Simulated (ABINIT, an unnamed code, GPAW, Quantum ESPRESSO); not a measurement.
## One calculation of TiMo, 4 ways

```
Mo Ti
1.0
     1.59357   -2.36042    0.00000
     1.59357    2.36042    0.00000
     0.00000    0.00000    4.25072
Mo Ti
1 1
Cartesian
  0.0000 0.0000 0.0000
  1.5936 0.0000 2.1254
```

The cell comes from a database or a generator and needn't be the stable form of this composition.

Alike in all runs: task single point; functional PBEsol; k mesh 10 × 10 × 6; occupations fermi-dirac, width 0.05 eV; no spin polarisation; no spin-orbit coupling. Pressure is positive in compression and, in plane waves, holds the error of the finite cutoff.

```tsv
program and potentials	plane-wave cutoff (eV)	notes	band gap (eV)	pressure (GPa)
ABINIT, PseudoDojo NC SR PBEsol v0.4.1 standard	1143	-	no gap	-6.48
unnamed code, all-electron LAPW, scalar-relativistic	-	-	no gap	-6.62
Quantum ESPRESSO, GBRV 1.5 PBEsol	612	-	no gap	-6.98
GPAW, PAW data sets generated for this functional	600	-	?	?
```

Q: Estimate from the other rows what the run with GPAW, PAW data sets generated for this functional gave.

A: No band gap; pressure -6.77 GPa. The other rows, which needn't bracket it: pressure -6.98 to -6.48.

The unnamed code was a development build. The version of Quantum ESPRESSO was 7.5.
